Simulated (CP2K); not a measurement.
Runs of CP2K 2026.2 on AlAs. The structure is cubic, space group F-43m (No. 216). The conventional cell has a = 5.661 Å, b = 5.661 Å, c = 5.661 Å, α = 90.00°, β = 90.00°, γ = 90.00°. As (site symmetry -43m) is surrounded by 4 Al at 2.45 Å. Al (site symmetry -43m) is surrounded by 4 As at 2.45 Å. 

```csv
level,potentials or basis,smearing,NGRIDS,points a segment of the path (NPOINTS),bands added on the path,CUTOFF of the grids,gap on the mesh (eV),pressure (GPa)
LDA,"GTH_POTENTIALS As GTH-PADE-q5, Al GTH-PADE-q3; TZVP-MOLOPT-PBE-GTH basis",fermi-dirac 0.05 eV,4,8,2,450 Ry,(a),-1.5
PBEsol,"POTENTIAL_UZH As GTH-PBE-q5, Al GTH-PBE-q3; TZVP-MOLOPT-PBE-GTH basis",fermi-dirac 0.05 eV,4,6,4,450 Ry,1.29,(b)
TB-mBJ,"POTENTIAL_UZH As GTH-PBE-q5, Al GTH-PBE-q3; TZVP-MOLOPT-PBE-GTH basis",fermi-dirac 0.1 eV,5,10,4,675 Ry,1.87,-
r2SCAN,"POTENTIAL_UZH As GTH-SCAN-q5, Al GTH-SCAN-q3; TZVP-MOLOPT-SCAN-GTH basis",fermi-dirac 0.05 eV,4,10,4,675 Ry,1.82,-0.3
```

Alike in all rows: task band structure; no spin polarisation; cell as given; k mesh 8 × 8 × 8.

**Question.** Fill in the values left out.

**Answer.** (a) 1.41; (b) 2.4.

Caveats: the basis of atomic orbitals isn't converged, which shifts pressures, moduli and gaps; the potentials were made for another functional, which shifts forces and pressure (some runs); this is a model potential without an energy functional, so only levels have meaning (some runs).

A k mesh can miss the band edges, and the runs leave out spin-orbit coupling on As.

Runs at the PBE level aren't shown here.

Wall times with 2 atoms in the input: LDA band structure, 15 s; PBEsol band structure, 16 s; r2SCAN band structure, 35 s; TB-mBJ band structure, 61 s. They ran on 2 threads of Intel Xeon Platinum 8488C (Sapphire Rapids). Launch command: `OMP_NUM_THREADS=2 cp2k.psmp -i alas_bands.inp -o alas_bands.out`. The times give a sense of scale, and aren't a controlled comparison. The hosts were shared, so the times are rough.
